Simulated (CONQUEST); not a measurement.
**BP under changes of volume**

One of the cells (11.682 Å³/atom); the others are scaled copies at fixed shape and fractional positions:

```
P B
1.0
     3.20885    0.00000    0.00000
     0.00000    3.20885    0.00000
     0.00000    0.00000    4.53800
P B
2 2
Direct
  0.00000 0.50000 0.25000
  0.50000 0.00000 0.75000
  0.00000 0.00000 0.00000
  0.50000 0.50000 0.50000
```

```yaml
Program: CONQUEST 1.3
Functional: PBE
Potentials_or_basis: PseudoDojo NC PBE, SZ, grid of 32 × 32 × 48 points
k_mesh: 8 × 8 × 6
Occupations: fermi-dirac, width 0.05 eV
Spin: no spin polarisation
```

```tsv
volume (Å³/atom)	energy over the lowest point (meV/atom)	pressure (GPa)	gap on the mesh (eV)
10.981	161.19	32.1	3.53
11.214	118.11	27.0	3.52
11.448	82.34	22.2	3.50
11.682	?	?	?
11.915	29.95	13.9	3.47
12.149	12.43	10.3	3.45
12.383	0.00	6.9	3.43
```

**Question.** What does the run at 11.682 Å³/atom give?

**Answer.** Energy over the lowest point 53.07 meV/atom; pressure 18.0 GPa; gap on the mesh 3.48 eV.

Worked out: A Birch-Murnaghan fit of order 3 (a polynomial in V^(-2/3)) to the other rows has no minimum within the range. It gives 53.03 meV/atom at 11.682 Å³/atom, against the run's 53.07, and -dE/dV = 17.9 GPa, against 18.0. A straight line through the other rows of the gap, of slope -0.837 eV per unit of ln V, gives 3.48 eV, against the run's 3.48.

Energies are extrapolated to zero smearing.

Caveats: the atomic basis is small; the basis of atomic orbitals isn't converged, which shifts pressures, moduli and gaps; the run breaks the cell's symmetry a little (some runs).

A mesh can miss the band edges.

Time and hardware: 7 timed runs behind this (PBE equation of state) took 23 to 26 s of wall time each (median 24 s), on one thread of AMD EPYC 7571. Launch command: `Conquest`. The hosts were shared with other jobs, which can slow a run.
